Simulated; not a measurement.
## KAuS: distorted cells

Theory: DFT PBE, scalar-relativistic, plane waves, PAW.

Cutoff 420 eV; k points 6×6×4 on the computed 6-atom cell (Γ-centred); Gaussian smearing, width 0.02 eV; no spin polarisation.

Reference cell:

```
K S Au
1.0
     3.15200   -3.92500    0.00000
     3.15200    3.92500    0.00000
     0.00000    0.00000    6.52000
K S Au
2 2 2
Direct
  0.62700 0.37300 0.25000
  0.37300 0.62700 0.75000
  0.20800 0.79200 0.25000
  0.79200 0.20800 0.75000
  0.00000 0.00000 0.00000
  0.00000 0.00000 0.50000
```

Each variant moves atoms of this cell by the vectors given, if any (Å), and then applies a symmetric strain (tensor components, Cartesian axes). The reference cell isn't relaxed at this level. Energies are per atom at zero smearing, counted from the lowest variant. Pressure is positive in compression.

1. strain (xx yy zz yz xz xy, %) -5.57 -5.92 3.25 0.00 0.00 0.00; moves: K1 (0.000, 0.045, 0.000); K2 (0.000, -0.045, 0.000); S3 (0.000, -0.026, 0.000); S4 (0.000, 0.026, 0.000)
2. strain (xx yy zz yz xz xy, %) -0.50 0.84 1.17 -0.14 0.00 0.00; moves: K1 (0.000, -0.014, -0.045); K2 (0.000, -0.012, -0.059); S3 (0.000, -0.043, 0.092); S4 (0.000, 0.060, -0.028); Au5 (0.000, 0.016, 0.023); Au6 (0.000, -0.007, 0.017)
3. no strain; moves: S4 (0.034, -0.043, 0.071)
4. strain (xx yy zz yz xz xy, %) 0.81 6.47 0.12 0.00 0.00 0.00; moves: K1 (0.000, 0.095, 0.000); K2 (0.000, -0.095, 0.000); S3 (0.000, 0.242, 0.000); S4 (0.000, -0.242, 0.000)
5. strain (xx yy zz yz xz xy, %) -3.66 2.20 8.27 0.00 -1.36 0.00; moves: K1 (0.000, 0.035, 0.000); K2 (0.000, -0.035, 0.000); S3 (0.000, -0.039, 0.000); S4 (0.000, 0.039, 0.000)
6. strain (xx yy zz yz xz xy, %) 2.07 0.26 1.44 0.00 0.00 0.00; moves: K1 (0.000, -0.120, 0.000); K2 (0.000, 0.120, 0.000); S3 (0.000, 0.230, 0.000); S4 (0.000, -0.230, 0.000)
7. no strain; moves: S3 (0.004, 0.080, -0.041)
8. strain (xx yy zz yz xz xy, %) 3.73 -2.90 -1.65 0.00 0.00 0.00; moves: K1 (0.000, 0.024, 0.000); K2 (0.000, -0.024, 0.000); S3 (0.000, -0.046, 0.000); S4 (0.000, 0.046, 0.000)
9. no strain; moves: S4 (0.114, 0.031, 0.093)
10. strain (xx yy zz yz xz xy, %) 2.18 9.29 -1.59 0.00 0.00 0.00; moves: K1 (0.000, 0.052, 0.000); K2 (0.000, -0.052, 0.000); S3 (0.000, 0.002, 0.000); S4 (0.000, -0.002, 0.000)
11. strain (xx yy zz yz xz xy, %) 5.64 3.72 4.79 0.00 0.00 0.00; moves: K1 (0.000, 0.058, 0.000); K2 (0.000, -0.058, 0.000); S3 (0.000, -0.163, 0.000); S4 (0.000, 0.163, 0.000)
12. strain (xx yy zz yz xz xy, %) -1.25 0.16 -1.44 0.00 0.00 0.00; moves: K1 (0.000, 0.018, 0.000); K2 (0.000, -0.018, 0.000); S3 (0.000, 0.433, 0.000); S4 (0.000, -0.433, 0.000)

```
variant  ΔE (meV/atom) P (GPa) largest force (eV/Å) gap on mesh (eV) space group
      1           40.2     5.50                  0.32              2.24         Cmcm
      2            0.0     0.19                  0.90              2.19           Cm
      3            1.4     2.94                  1.34              2.00           P1
      4           65.2     5.49                  2.67              1.65         Cmcm
      5           37.1    -2.36                  1.50              1.99         C2/c
      6          113.0     8.44                  3.50              1.73         Cmcm
      7            4.6     3.46                  1.52              1.95           P1
      8            9.7     3.30                  0.59              2.02         Cmcm
      9            0.3     1.99                  0.97              2.09           P1
     10            6.6    -2.04                  0.91              2.04         Cmcm
     11          100.1    -4.65                  2.18              1.83         Cmcm
     12          690.2    24.66                  9.96              1.08         Cmcm
```

Spin-orbit coupling is left out, which matters for the bands of heavy elements.

Cost: 12 timed runs behind this (PBE single point; inputs of 6 atoms) needed 12 to 50 s of wall time each (median 16 s), on one thread (processor not recorded). The program was a development build.
